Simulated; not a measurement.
# Substitutions in Si

Computed with DFT PBE, scalar-relativistic, plane waves, PAW. (420 eV cutoff, 12×12×6 k-mesh, Gaussian smearing of 0.02 eV, no spin polarisation)

Reference structure (relaxed):

```
Si
1.0
     3.85128    0.00000    0.00000
    -1.92564    3.33531    0.00000
     0.00000    0.00000    6.36502
Si
4
Direct
  0.33333 0.66667 0.06293
  0.66667 0.33333 0.56293
  0.33333 0.66667 0.43707
  0.66667 0.33333 0.93707
```

Each substitution replaces an element on all its sites; cell and atoms are then relaxed within the symmetry of the start. The crystals needn't be the stable forms of their compositions. Lengths are those of the primitive cell. Mesh and smearing follow each crystal's size and gap, and all runs are without spin polarisation.

Spin-orbit coupling is left out, which matters for the bands and energies of heavy elements.

Task: Give the relaxed structure after Si→Pb.

Result:
```
Pb
1.0
     4.97863    0.00000    0.00000
    -2.48931    4.31162    0.00000
     0.00000    0.00000    8.20567
Pb
4
Cartesian
  0.0000 2.8744 0.5155
  2.4893 1.4372 4.6184
  0.0000 2.8744 3.5873
  2.4893 1.4372 7.6901
```
The structure is hexagonal, space group P6_3/mmc (No. 194). The conventional cell has a = 4.979 Å, b = 4.979 Å, c = 8.206 Å, α = 90.00°, β = 90.00°, γ = 120.00°. Pb (site symmetry 3m) has 4 Pb at 3.05 to 3.07 Å as nearest neighbours.

Task: Give the relaxed structure after Si→C.

Result:
```
C
1.0
     2.51162    0.00000    0.00000
    -1.25581    2.17512    0.00000
     0.00000    0.00000    4.18018
C
4
Cartesian
  0.0000 1.4501 0.2622
  1.2558 0.7250 2.3523
  0.0000 1.4501 1.8279
  1.2558 0.7250 3.9180
```
Symmetry: P6_3/mmc, No. 194, hexagonal system. The conventional cell has a = 2.512 Å, b = 2.512 Å, c = 4.180 Å, α = 90.00°, β = 90.00°, γ = 120.00°. C (site symmetry 3m) is surrounded by 4 C at 1.54 to 1.57 Å.

Time and hardware: 6 of the runs behind this (inputs of 4 atoms) took 1.3 to 70 s of wall time each (median 13 s), on one thread of Intel Xeon 6975P-C (Granite Rapids). Launch command: `dft run input.yaml --threads 1 --pin off --max-ram 2560MiB --backend cpu --events-out ev --progress --plain --runs-dir out`. The hosts were shared, and the program was a development build.
